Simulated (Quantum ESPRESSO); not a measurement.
A calculation with Quantum ESPRESSO 7.5 of TiAs (ASE script, structure typed inline):

The input run.py:

```python
import numpy as np
from ase.calculators.espresso import Espresso, EspressoProfile
from ase import Atoms

atoms = Atoms(['As', 'As', 'Ti', 'Ti'],
              cell=[[3.6801875022, 0.0, 0.0], [-1.8400937511, 3.1871358676, 0.0], [0.0, 0.0, 6.02366704]],
              scaled_positions=[[0.3333333333, 0.6666666667, 0.25], [0.6666666667, 0.3333333333, 0.75], [0.0, 0.0, 0.0], [0.0, 0.0, 0.5]],
              pbc=True)

input_data = {
    'control': {'calculation': 'scf', 'prefix': 'pwscf', 'outdir': './tmp', 'tprnfor': True, 'tstress': True, 'disk_io': 'nowf'},
    'system': {'ecutwfc': 55.0, 'ecutrho': 440.0, 'nbnd': 25, 'occupations': 'smearing', 'smearing': 'fd', 'degauss': 0.00367493},
    'electrons': {'conv_thr': 8e-10, 'electron_maxstep': 120, 'mixing_beta': 0.5},
}
pseudopotentials = {'As': 'As.pbe-n-rrkjus_psl.0.2.UPF', 'Ti': 'ti_pbe_v1.4.uspp.F.UPF'}
profile = EspressoProfile(command='pw.x', pseudo_dir='pseudo')
dft = Espresso(profile=profile, input_data=input_data, pseudopotentials=pseudopotentials, kpts=(8, 8, 5), koffset=(0, 0, 0))
atoms.calc = dft

print(f'energy {atoms.get_potential_energy():.8f} eV')
print('forces (eV/A)')
print(np.round(atoms.get_forces(), 6))
print('stress (eV/A^3, Voigt)')
print(np.round(atoms.get_stress(), 8))
print(f'Fermi level {dft.get_fermi_level():.4f} eV')
```

Potentials or basis: SSSP 1.3 efficiency PBE.

Command:

```console
$ OMP_NUM_THREADS=1 python run.py
```

The cell is a database's computed one.

**Question.** Write the same calculation in another form: native input, structure typed inline.

**Answer.** As run:

pw.in

```
&CONTROL
  calculation = 'scf'
  prefix = 'pwscf'
  outdir = './tmp'
  pseudo_dir = './pseudo'
  tprnfor = .true.
  tstress = .true.
  disk_io = 'nowf'
/
&SYSTEM
  ibrav = 0
  nat = 4
  ntyp = 2
  ecutwfc = 55
  ecutrho = 440
  nbnd = 25
  occupations = 'smearing'
  smearing = 'fd'
  degauss = 0.00367493
/
&ELECTRONS
  conv_thr = 8d-10
  electron_maxstep = 120
  mixing_beta = 0.5
/
ATOMIC_SPECIES
As    74.9216 As.pbe-n-rrkjus_psl.0.2.UPF
Ti    47.8670 ti_pbe_v1.4.uspp.F.UPF
CELL_PARAMETERS angstrom
   3.6801875022    0.0000000000    0.0000000000
  -1.8400937511    3.1871358676    0.0000000000
   0.0000000000    0.0000000000    6.0236670400
ATOMIC_POSITIONS crystal
As     0.3333333333    0.6666666667    0.2500000000
As     0.6666666667    0.3333333333    0.7500000000
Ti     0.0000000000    0.0000000000    0.0000000000
Ti     0.0000000000    0.0000000000    0.5000000000
K_POINTS automatic
8 8 5 0 0 0
```

Potentials or basis: SSSP 1.3 efficiency PBE.

Run with:

```console
$ OMP_NUM_THREADS=1 pw.x -in pw.in > pw.out
```

Both were run:

|  | ASE script, structure typed inline | native input, structure typed inline |
| --- | --- | --- |
| Pressure | 1.3 GPa | 1.3 GPa |
| Band gap on the k mesh | none (metal or under the smearing width) | none (metal or under the smearing width) |

Keys that steer only the numerical path or the files written may differ.

Run times: of two timed runs behind this (PBE single point; inputs of 4 atoms), the shorter took 52 s of wall time and the longer 53 s, on one thread of Arm Neoverse V1. The hosts were shared with other jobs.
